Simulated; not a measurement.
Space group Fm-3m (No. 225). a = 5.825 Å, b = 5.825 Å, c = 5.825 Å, α = 90.00°, β = 90.00°, γ = 90.00°
```tsv
atom	site	symmetry	x	y	z
Y	4b	m-3m	0.5000	0.0000	0.0000
As	4a	m-3m	0.0000	0.0000	0.0000
```

Equation of state of this YAs structure (not necessarily the ground state), with shape and atoms relaxed at each volume where symmetry leaves them free. It has no gap at any of these volumes. Theory: DFT PBE, scalar-relativistic, plane waves, PAW.

Cutoff 420 eV; k points 12×12×12 on the computed 2-atom cell (Γ-centred); Gaussian smearing, width 0.10 eV; no spin polarisation.

| V (Å³/atom) | E − E(largest V) (meV/atom) | P (GPa) |
| --- | --- | --- |
| 21.743 | 54.27 | 12.55 |
| 22.484 | 5.46 | 8.66 |
| 23.226 | -26.66 | 5.32 |
| 23.967 | -44.47 | 2.46 |
| 24.708 | -49.99 | -0.01 |
| 25.449 | -44.94 | -2.13 |
| 26.191 | -30.81 | -3.95 |
| 27.179 | 0.00 | -5.99 |

Task: Fit a third-order Birch–Murnaghan equation to E(V).

Result: V0 = 24.71 Å³/atom, B0 = 76 GPa, B0' = 4.0.

Wall time of the runs with 2 atoms in the input, where recorded: PBE single point (7 runs), 3.1 to 4.6 s each; PBE cell relaxation, 15 s. They ran on one thread of Arm Neoverse V1. The times give a sense of scale, and aren't a controlled comparison. The hosts were shared, so the times are rough. The program was a development build.
